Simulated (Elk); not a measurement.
**TlBr with the speed of light scaled**

```xyz
2
Lattice="3.9800 0.0000 0.0000 0.0000 3.9800 0.0000 0.0000 0.0000 3.9800" Properties=species:S:1:pos:R:3 pbc="T T T"
Tl    0.0000    0.0000    0.0000
Br    1.9900    1.9900    1.9900
```

The cell is entry 9008825 of the Crystallography Open Database, unrelaxed.

Level of theory: DFT with PBE, scalar-relativistic, in Elk 11.2.3 (with local patches); a Γ-centred 8×8×8 k mesh, Fermi–Dirac smearing of 0.054 eV, R·Kmax = 7.5, lmax = 8, sphere radii Tl 3.08, Br 2.64 bohr, no spin polarisation. all-electron APW+lo with Dirac cores.

Spin–orbit coupling is left out of the bands (the Dirac cores keep it), which matters for the heavy atoms. The Elk basis is close to the shipped one, so empty levels can be off by a tenth of an eV or more.

The speed of light is multiplied by the factor in the first column at a fixed cell: 100 is the non-relativistic limit, and factors under 1 make relativity stronger than in nature. Core levels are depths below the Fermi level (valence top where gapped); d and s states are counted within 12 eV under the Fermi level.

```
c/c0  gap (eV)  Tl 5s (eV)  Tl 4p splitting (eV)  filled s in the sphere (e)  sphere electrons − Z, Tl
0.75      2.59       162.2                264.16                        1.82                    -1.050
 0.8      2.57       149.4                212.52                           ?                    -1.095
   1      1.86       125.3                111.69                        1.61                    -1.211
 100      0.33        99.4                  0.01                        1.35                    -1.417
```

Task: What belongs in the row "0.8", column "filled s in the sphere (e)"?

Result: 1.76.

Task: One more run gave gap (eV) = 0.48, Tl 5s (eV) = 101.6, Tl 4p splitting (eV) = 9.67, filled s in the sphere (e) = 1.38, sphere electrons − Z, Tl = -1.395. By which factor was the speed of light scaled?

Result: 3. The s level of the table deepens steadily as c falls, which places it among the rows.

Task: How does the Tl 4p splitting scale with c?

Result: From c/c0 = 0.75 to 1 it falls from 264.16 to 111.69 eV, a power of c^-2.99. First-order theory gives c^−2; the excess comes from higher orders in (Z/c)², which pull the p1/2 state in.

Time and hardware: 5 timed runs behind this (inputs of 2 atoms) needed 24 to 27 s of wall time each (median 26 s), on one thread of Arm Neoverse V1. Launch command: `OMP_NUM_THREADS=1 elk`. The hosts were shared with other jobs.
